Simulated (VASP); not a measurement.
Crystal: CaC2.

```
Ca C
1.0
    -1.93430    1.93430    3.20211
     1.93430   -1.93430    3.20211
     1.93430    1.93430   -3.20211
Ca C
1 2
Direct
  0.00000 0.00000 0.00000
  0.59789 0.59789 0.00000
  0.40211 0.40211 0.00000
```

The cell comes from a database or a generator and needn't be the stable form of this composition.

```yaml
Program: VASP 6.6.1
Task: relaxation of cell and atoms
Functional: PBEsol
Potentials_or_basis: VASP PAW PBE potentials, release 64 (Ca_sv, C)
Cutoff: 600 eV
k_mesh: 10 × 10 × 10
Occupations: gaussian, width 0.03 eV
Spin: no spin polarisation
```

At the start: pressure -1.1 GPa; volume 15.97 Å³/atom.

How do energy, volume and symmetry change on relaxing?

Over 10 steps the energy falls by 4.3 meV/atom and the volume is 15.47 Å³/atom (-3.1 %); space group I4/mmm (No. 139, to 0.05 Å).

The path:
| step | energy change (eV) | largest force (eV/Å) | pressure (GPa) | volume (Å³) |
| --- | --- | --- | --- | --- |
| 1 | 0.0000 | 0.7191 | -1.06 | 47.92 |
| 2 | 0.1186 | 3.8746 | -6.25 | 47.19 |
| 3 | -0.0043 | 0.1008 | -1.97 | 47.81 |
| 4 | -0.0126 | 0.0396 | -0.11 | 46.49 |
| 5 | -0.0126 | 0.0400 | -0.09 | 46.48 |
| 6 | -0.0127 | 0.1217 | 0.11 | 46.43 |
| 7 | -0.0127 | 0.0826 | 0.06 | 46.44 |
| 8 | -0.0128 | 0.0615 | 0.03 | 46.43 |
| 9 | -0.0129 | 0.0062 | -0.07 | 46.41 |
| 10 | -0.0129 | 0.0088 | -0.06 | 46.41 |

Final structure:
```
Ca C
1.0
    -1.91238    1.91238    3.17273
     1.91238   -1.91238    3.17273
     1.91238    1.91238   -3.17273
Ca C
1 2
Cartesian
  0.0000 0.0000 0.0000
  0.0000 0.0000 3.8034
  0.0000 0.0000 2.5420
```

Caveat: the standard files for N, O and F lose accuracy on very short bonds; the PAW data sets were made with another functional, which shifts forces and pressure a little.

Time and hardware: the PBEsol cell relaxation behind this (3 atoms in its input) needed 3 min (wall time) on one MPI rank of Intel Xeon 6975P-C (Granite Rapids). The command was `mpirun -np 1 vasp_std > vasp.out`. The host was shared with other jobs.
